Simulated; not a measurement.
# TaS2 (R3m): reference runs

How does TaS2 come out in PBE? The cell is run as given and disturbed.

Program: an electronic-structure code. These are calculated values, not measurements. Logs are shortened: lines on timing, memory, paths and dates and some standing lists are left out, and cuts for length are marked.

## Step 1: The crystal as given

The structure is trigonal, space group R3m (No. 160). Conventional cell: a = 3.338 Å, b = 3.338 Å, c = 18.985 Å, α = 90.00°, β = 90.00°, γ = 120.00°. Around Ta (site symmetry 3m) lie 6 S at 2.47 Å. Around S (site symmetry 3m) lie 3 Ta at 2.47 Å. S (site symmetry 3m) has 3 Ta at 2.47 Å as nearest neighbours.

Measurements of this composition are mostly on another form, of space group No. 194.

## Step 2: Single point, PBE

The input, input.yaml:

```yaml
crystal:
  lattice:
    - [1.6688130158, 0.9634896439, 6.328413583]
    - [-1.6688130158, 0.9634896439, 6.328413583]
    - [0.0, -1.9269792878, 6.328413583]
  atoms:
    - { symbol: Ta, position: [0.16674899, 0.16674899, 0.16674899] }
    - { symbol: S, position: [0.41844593, 0.41844593, 0.41844593] }
    - { symbol: S, position: [0.58180508, 0.58180508, 0.58180508] }
kpoints:
  mp_grid: { grid: [9, 9, 9] }
scf:
  occupations: { method: fermi_dirac, width: 0.05 }
hamiltonian:
  xc: pbe
  pseudopotentials: { kind: all_electron, lapw: { basis_error: 0.001 } }
output:
  forces: true
  stress: true
  eigenvalues: true
  populations: true
```

Potentials or basis: all-electron LAPW, scalar-relativistic.

Launch:

```bash
$ dft run input.yaml --threads 2 --pin off --max-ram 6144MiB --backend cpu --events-out ev --progress --plain --runs-dir out
```

What it wrote:

```text
Warning: RAYON_NUM_THREADS=2 ignored (pool sized by the plan → 2); use --threads N
Ta: projections on atomic orbitals take those of the free atom 1s2 2s2 2p6 3s2 3p6 3d10 4s2 4p6 4d10 4f14 5s2 5p6 5d3 6s2, of charge +0.00 (hamiltonian.pseudopotentials.projection_atoms)
S: projections on atomic orbitals take those of the free atom 1s2 2s2 2p6 3s2 3p4, of charge +0.00 (hamiltonian.pseudopotentials.projection_atoms)
LAPW: plane waves up to 8.394 Å⁻¹, error target 1.0e-3 eV per atom; small_component_spin mean_spin; S in spheres of 1.056 Å, 14 of its electrons in bands, Dirac shells []; Ta in spheres of 1.417 Å, 43 of its electrons in bands, Dirac shells [] (how accurate: hamiltonian.pseudopotentials.lapw.basis_error, Limitations)
Engine: dft, x86_64-unknown-linux-gnu
Pseudopotentials: kind: all_electron
Pseudopotential: Ta, LAPW, valence charge 43, lapw/all_electron/scalar/gaussian/Ta, Koelling and Harmon's equation, gaussian nucleus
Pseudopotential: S, LAPW, valence charge 14, lapw/all_electron/scalar/gaussian/S, Koelling and Harmon's equation, gaussian nucleus
Functional definition: PBE
  parameter kappa = 0.804
  parameter beta = 0.06672455060314922
  exchange = pbe_x(kappa = kappa, mu = beta*pi^2/3)
  correlation = pbe_c(beta = beta)
Crystal: 3 atoms, lattice volume = 61.052 Å³
Basis set: ecut = 268.45782293033955 eV, 611 PW (Γ), FFT grids on a1−a3, a2−a3, a3, exchange–correlation at level 2
Bands: 43, of which v1, the nominal top of the filled ones, is band 36 counted from 1 (35 counted from 0)
Symmetry: 6 space group operations
Space group: R3m (ITA 160), of the structure as read, at distance tolerance 3.9e-5 Å
k-points: 85 of 729 (time reversal used)
Non-local potential: Ta, projectors of the file, none
Non-local potential: S, projectors of the file, none
Initial density: superposition of atomic densities (chi_scale 0.1, normalization cell, long waves kept (reshape's long-wave potential 0.33 eV rms))
Initial wavefunctions: plane waves of lowest kinetic energy (no species holds an atomic orbital)
Functional: x = pbe(κ = 0.804, μ = 0.2195149727645171), c = pbe(β = 0.06672455060314922)
iter 1 solved again at ethr=2.03e-3 eV; its pass at ethr=1.00e-1 eV (dr2=1.44e0 eV) is discarded
SCF iter   1: F=—  HF=-446298.211050 eV  |F-HF|=—  |Δ(HF+E_count)|=         —  Δρ=4.25e-2  dr2=1.44e0  ethr=2.03e-3  ⟨swp⟩=2.0  Hψ=23634  notcnv=0
preconditioner: auto → LDOS  [insulator: Δε(μ)=0.255 eV  Ē_g=16.773 eV  σ=0.050 eV  W_gap=0.50  n_scr=28 (ndim 8)  ℏωp=26.5 eV  f_vac=0.174  D(μ)=2.60/eV (n_scr^D=28)  ε∞_Penn≈3.5  β→1.0]
SCF iter   2: F=—  HF=-446297.804298 eV  |F-HF|=—  |Δ(HF+E_count)|=   4.07e-1  Δρ=2.14e-2  dr2=4.03e-1  ethr=2.03e-3  ⟨swp⟩=3.0  Hψ=11981  notcnv=0
SCF iter   3: F=—  HF=-446297.703739 eV  |F-HF|=—  |Δ(HF+E_count)|=   1.01e-1  Δρ=7.31e-3  dr2=4.74e-2  ethr=5.68e-4  ⟨swp⟩=3.0  Hψ=11979  notcnv=0
SCF iter   4: F=—  HF=-446297.645105 eV  |F-HF|=—  |Δ(HF+E_count)|=   5.86e-2  Δρ=4.18e-3  dr2=1.33e-2  ethr=6.68e-5  ⟨swp⟩=2.0  Hψ=10447  notcnv=0
SCF iter   5: F=—  HF=-446297.635224 eV  |F-HF|=—  |Δ(HF+E_count)|=         —  Δρ=1.35e-3  dr2=1.33e-3  ethr=1.88e-5  ⟨swp⟩=2.3  Hψ=10519  notcnv=0
the basis was enlarged: its passes take 4.0 MiB over the memory plan, 2 of 2 planned eigensolver slots
iter 6 solved again at ethr=1.12e-7 eV; its pass at ethr=1.88e-6 eV (dr2=7.96e-5 eV) is discarded
SCF iter   6: F=—  HF=-446297.634866 eV  |F-HF|=—  |Δ(HF+E_count)|=   3.58e-4  Δρ=3.15e-4  dr2=7.93e-5  ethr=1.12e-7  ⟨swp⟩=2.0  Hψ=17814  notcnv=0
SCF iter   7: F=—  HF=-446297.634857 eV  |F-HF|=—  |Δ(HF+E_count)|=   9.12e-6  Δρ=7.23e-5  dr2=2.77e-6  ethr=1.12e-7  ⟨swp⟩=2.0  Hψ=10352  notcnv=0
SCF iter   8: F=—  HF=-446297.634859 eV  |F-HF|=—  |Δ(HF+E_count)|=   1.25e-6  Δρ=1.47e-5  dr2=1.39e-7  ethr=3.90e-9  ⟨swp⟩=3.0  Hψ=10726  notcnv=0
SCF iter   9: F=-446297.634858 eV  HF=-446297.634858 eV  |F-HF|=2.62e-9  |Δ(HF+E_count)|=   4.46e-8  Δρ=6.22e-6  dr2=1.57e-8  ethr=1.96e-10  ⟨swp⟩=3.0  Hψ=10566  notcnv=0
SCF 1 converged in 9 iterations: F = -446297.634858 eV  dr2 = 1.57e-8
SCF converged after 9 iterations
Free energy (F): -446297.634858 eV
Harris-Foulkes:  -446297.634858 eV  (|F-HF|=2.62e-9)
Internal energy: -446297.615582 eV  (E = F + TS)
E sigma→0 (E₀):  -446297.625220 eV
Entropy (-TS):   -0.019276 eV (-6.425 meV/atom)
Fermi energy:    11.225055 eV
--- Per-component energies (eV) ---
  E_band       = -7069.707757
  E_kinetic    = 495758.750696
  E_xc         = -10019.745744
  E_electrostatic = -932036.620534  (all electrons and nuclei)
  E_smearing   = -0.019276  (= −TS)
  E_closure    = 0.000000  (closes the sum)
  E_atoms      = -446276.534439  (free atoms, spherical and without spin; not in F)
  Σ components = -446297.634858   (vs F -446297.634858, Δ=0.00e0)
  Basis errors (estimates in eV, not in F): energy 4.5e-4 per atom: plane waves 4.1e-4 (2.4e-4 summed), levels above the bands 1.1e-82, relativity 3.3e-8, radial functions 4.2e-5, core shells 1.7e-8; eigenvalues (radial functions only) 1.4e-6; not estimated: angular momenta, meshes, grids; target (lapw.basis_error) 1.0e-3; muffin-tin radii S 1.056 Å, Ta 1.417 Å
--- Forces (eV/Å), atoms counted from 1 ---
  atom   1  Ta     0.00000000     0.00000000    -0.00400414
  atom   2  S      0.00000000     0.00000000    -0.18492572
  atom   3  S      0.00000000    -0.00000000     0.18892901
  max |Σ_I F_I| component: 8.45e-7 eV/Å
--- Stress (GPa, compression-positive) ---
        0.910074       0.000000       0.000000
        0.000000       0.910074      -0.000000
        0.000000      -0.000000       2.563768
  P = ⅓ Tr σ = 1.4613 GPa (14.613 kbar)
--- Band table (eV; the first three rows and the last of 85) ---
  k-point 0: bands = ["-384.1294", "-384.1294", "-384.1128", "-205.6881", "-205.6881", "-205.6765", "-205.6689", "-205.6689", "-193.8325", "-193.8289", "-138.6168", "-138.6168", "-138.6130", "-138.6130", "-138.5838", "-138.5805", "-56.7232", "-23.2502", "-23.1337", "-23.1337", "-8.5893", "-8.5589", "-8.5571", "-8.5562", "-8.5562", "-8.5448", "-8.5448", "-2.8951", "-1.0888", "5.2471", "8.7446", "8.7446", "9.8605", "9.8605", "10.7283", "11.9866", "14.4424", "14.4424", "14.6629", "14.6629", "15.8213", "19.1715", "20.0091"]
  k-point 1: bands = ["-384.1294", "-384.1294", "-384.1128", "-205.6881", "-205.6881", "-205.6765", "-205.6689", "-205.6689", "-193.8325", "-193.8289", "-138.6168", "-138.6168", "-138.6130", "-138.6130", "-138.5839", "-138.5805", "-56.7216", "-23.2435", "-23.1693", "-23.1419", "-8.5870", "-8.5610", "-8.5580", "-8.5552", "-8.5547", "-8.5459", "-8.5450", "-2.7231", "-1.0504", "5.4639", "8.2506", "8.9000", "9.3324", "9.5927", "10.7705", "11.9168", "14.2744", "14.4983", "14.5567", "14.8023", "16.6547", "19.8820", "20.2441"]
  k-point 2: bands = ["-384.1294", "-384.1294", "-384.1128", "-205.6881", "-205.6881", "-205.6765", "-205.6689", "-205.6689", "-193.8325", "-193.8289", "-138.6168", "-138.6168", "-138.6130", "-138.6130", "-138.5839", "-138.5805", "-56.7176", "-23.2584", "-23.2265", "-23.1625", "-8.5813", "-8.5664", "-8.5596", "-8.5527", "-8.5516", "-8.5487", "-8.5455", "-2.2590", "-0.9467", "5.9906", "7.3017", "8.4040", "9.0452", "9.2925", "10.4947", "11.4312", "14.0634", "14.4331", "14.9568", "15.5041", "18.0970", "19.9315", "20.5696"]
  k-point 84: bands = ["-384.1294", "-384.1294", "-384.1128", "-205.6881", "-205.6881", "-205.6765", "-205.6689", "-205.6689", "-193.8325", "-193.8289", "-138.6168", "-138.6168", "-138.6130", "-138.6130", "-138.5838", "-138.5805", "-56.7216", "-23.2435", "-23.1693", "-23.1419", "-8.5870", "-8.5610", "-8.5580", "-8.5552", "-8.5547", "-8.5459", "-8.5450", "-2.5764", "-1.3155", "6.2668", "8.2280", "8.6109", "8.8781", "9.6296", "9.9320", "12.3640", "14.4186", "14.4494", "14.6660", "14.8740", "16.9314", "20.1632", "20.7027"]
--- Löwdin populations: 3 sites ---
  site symbol       q [e]
     0     Ta     72.4181
     1      S     16.1888
     2      S     16.1922
  spilling = 0.001913 (of n_electrons = 105.000000)
```

Run time: 57 s. Hardware: 2 threads of Intel Xeon at 2.70GHz, shared host; peak memory 0.59 GiB.

What came out:

| Property | Result |
| --- | --- |
| Free energy | -446297.6349 eV |
| Pressure | 1.5 GPa |
| Largest force | 0.189 eV/Å |
| Band gap on the k mesh | none (metal or under the smearing width) |
| Loewdin charges | Ta +0.58; S -0.19 e |

Forces in eV/Å, atoms in the order of the input:
```
Ta   0.000  0.000 -0.004
S    0.000  0.000 -0.185
S    0.000  0.000  0.189
```

Levels at points of the mesh, in eV from the Fermi level:
| k point | band 32 | band 33 | band 34 | band 35 | band 36 | band 37 | band 38 | band 39 | band 40 | band 41 |
| --- | --- | --- | --- | --- | --- | --- | --- | --- | --- | --- |
| (0.00, 0.00, 0.00) | -2.48 | -1.36 | -1.36 | -0.50 | 0.76 | 3.22 | 3.22 | 3.44 | 3.44 | 4.60 |

Caveat: the atomic charges don't sum to the cell's charge. Spin-orbit coupling is left out, which matters for the levels of Ta.

## Step 3: Single point, PBE (atoms moved at random, drawn with an rms of 0.05 Å)

Edit input.yaml of step 2 so:

```diff
@@ -6,5 +6,5 @@
   atoms:
-    - { symbol: Ta, position: [0.16674899, 0.16674899, 0.16674899] }
-    - { symbol: S, position: [0.41844593, 0.41844593, 0.41844593] }
-    - { symbol: S, position: [0.58180508, 0.58180508, 0.58180508] }
+    - { symbol: Ta, position: [0.16365, 0.166941, 0.169349] }
+    - { symbol: S, position: [0.432773, 0.4137, 0.410522] }
+    - { symbol: S, position: [0.579002, 0.569378, 0.59627] }
 kpoints:
```

Potentials or basis: all-electron LAPW, scalar-relativistic.

Launch:

```bash
$ dft run input.yaml --threads 2 --pin off --max-ram 6144MiB --backend cpu --events-out ev --progress --plain --runs-dir out
```

Run time: 3.7 min. Hardware: 2 threads of Intel Xeon at 2.70GHz, shared host; peak memory 1.6 GiB.

Results (log left out):

* Free energy: -446297.6172 eV
* Pressure: 2.2 GPa
* Largest force: 0.517 eV/Å
* Band gap on the k mesh: none (metal or under the smearing width)
* Loewdin charges: Ta +0.58; S -0.18, -0.19 e

Forces in eV/Å, atoms in the order of the input:
```
Ta   0.424 -0.036  0.102
S   -0.275 -0.188 -0.395
S   -0.149  0.224  0.293
```

Stress tensor (GPa, compression positive):
```
1.34 0.41 0.50
0.41 1.42 1.62
0.50 1.62 3.78
```

Levels at points of the mesh, in eV from the Fermi level:
```tsv
k point	band 32	band 33	band 34	band 35	band 36	band 37	band 38	band 39	band 40	band 41
(0.00, 0.00, 0.00)	-2.51	-1.53	-1.28	-0.50	0.78	3.05	3.30	3.41	3.53	4.62
```

Caveat: the atomic charges don't sum to the cell's charge. Spin-orbit coupling is left out, which matters for the levels of Ta.
